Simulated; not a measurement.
**LaSi (Cmcm): zero-pressure volume and bulk modulus with revPBE + D3(BJ)**

One table from this session's results is given with a row withheld; the runs are named, their logs left out.

Method: DFT revPBE + D3(BJ), scalar-relativistic, plane waves, PAW.

1 further run of the same task is left out (set aside as unsound or not needed). Runs told in other sessions of the task aren't counted.

## The structure to begin with

It takes space group Cmcm (No. 63, orthorhombic). The conventional cell has a = 4.584 Å, b = 13.510 Å, c = 6.647 Å, α = 90.00°, β = 90.00°, γ = 90.00°. La (site symmetry m2m) is surrounded by 6 Si at 3.17 to 3.23 Å. La (site symmetry m2m) is surrounded by 8 Si at 3.14 to 3.24 Å and 5 La at 3.60 to 3.79 Å. Si (site symmetry m) is surrounded by 2 Si at 2.49 to 2.61 Å and 7 La at 3.14 to 3.24 Å.

As a file:

```cif
data_structure
_symmetry_space_group_name_H-M 'Cmcm'
_symmetry_Int_Tables_number 63
_cell_length_a 4.5844
_cell_length_b 13.5097
_cell_length_c 6.6471
_cell_angle_alpha 90.000
_cell_angle_beta 90.000
_cell_angle_gamma 90.000
_cell_volume 411.68
loop_
_atom_site_label
_atom_site_type_symbol
_atom_site_symmetry_multiplicity
_atom_site_Wyckoff_symbol
_atom_site_fract_x
_atom_site_fract_y
_atom_site_fract_z
_atom_site_occupancy
La1 La 4 c 0.00000 0.72528 0.25000 1
La2 La 4 c 0.50000 0.94876 0.25000 1
Si1 Si 8 f 0.00000 0.90864 0.93722 1
```

An earlier run on this cell at PBE gave -0.28 GPa at 25.730 Å³/atom (6×6×4 mesh), metallic.

Set-up of the first run:

Contents of input.yaml:

```yaml
crystal:
  lattice:
    - [2.2921804215, -6.7548639021, 0.0]
    - [2.2921804215, 6.7548639021, 0.0]
    - [0.0, 0.0, 6.6471072746]
  atoms:
    - { symbol: La, position: [0.2747152202, 0.7252847798, 0.25] }
    - { symbol: La, position: [0.7252847798, 0.2747152202, 0.75] }
    - { symbol: La, position: [0.5512371562, 0.4487628438, 0.25] }
    - { symbol: La, position: [0.4487628438, 0.5512371562, 0.75] }
    - { symbol: Si, position: [0.0913623291, 0.9086376709, 0.93721785] }
    - { symbol: Si, position: [0.9086376709, 0.0913623291, 0.06278215] }
    - { symbol: Si, position: [0.9086376709, 0.0913623291, 0.43721785] }
    - { symbol: Si, position: [0.0913623291, 0.9086376709, 0.56278215] }
basis:
  ecutwfc: 420
  ecutrho_ratio: 4
kpoints:
  mp_grid: { grid: [6, 6, 4] }
hamiltonian:
  xc: revpbe
  dispersion: d3bj
scf:
  occupations: { method: gaussian, width: 0.05 }
output:
  forces: true
  stress: true
  eigenvalues: true
relax:
  f_tol: 0.02
  max_steps: 40
  cell: { stress_tol: 0.2, fix: [volume] }
```

Started as:

```sh
$ dft run input.yaml --threads 8 --pin off --max-ram 12288MiB --backend cpu --events-out ev --progress --plain --runs-dir out
```

Among the steps run: At the given cell; Stepping to 25.078 Å³/atom; Stepping to 24.202 Å³/atom; Stepping to 24.160 Å³/atom; Volume × 0.98 of the new zero; Volume × 1.02 of the new zero; Volume × 0.96 of the new zero; Volume × 1.04 of the new zero.

One of the session's tables, all rows but one given; the rest of the session is left out.

It belongs to the step «Energy and pressure against volume». 

```
volume (Å³/atom)  energy (meV/atom)  pressure (GPa)
          23.194               8.44            2.91
          23.677               2.00            1.38
          24.160               0.00            0.00
          24.643                  ?               ?
          25.126               7.55           -2.45
```

Q: Estimate the row for volume (Å³/atom) = 24.643 from the others.

Worked estimate for «energy (meV/atom)». A straight line through the neighbours (24.160, 0.00) and (25.126, 7.55) gives 0.00 + (7.55 − 0.00) × (24.643 − 24.160) / (25.126 − 24.160) = 3.77; a parabola fitted to 3 rows on both sides gives 1.85.

**Answer.** energy (meV/atom): 1.96; pressure (GPa): -1.27. In «energy (meV/atom)» the line misses by +1.81 and the parabola by -0.11.

Cost: 9 of the runs behind this (inputs of 8 atoms) took 27 to 33 s of wall time each (median 29 s), on 8 threads of Intel Xeon at 2.5 GHz (Skylake/Cascade Lake). Among them: PBE fixed-volume relaxation, 29 s. The hosts were shared, and the program was a development build.
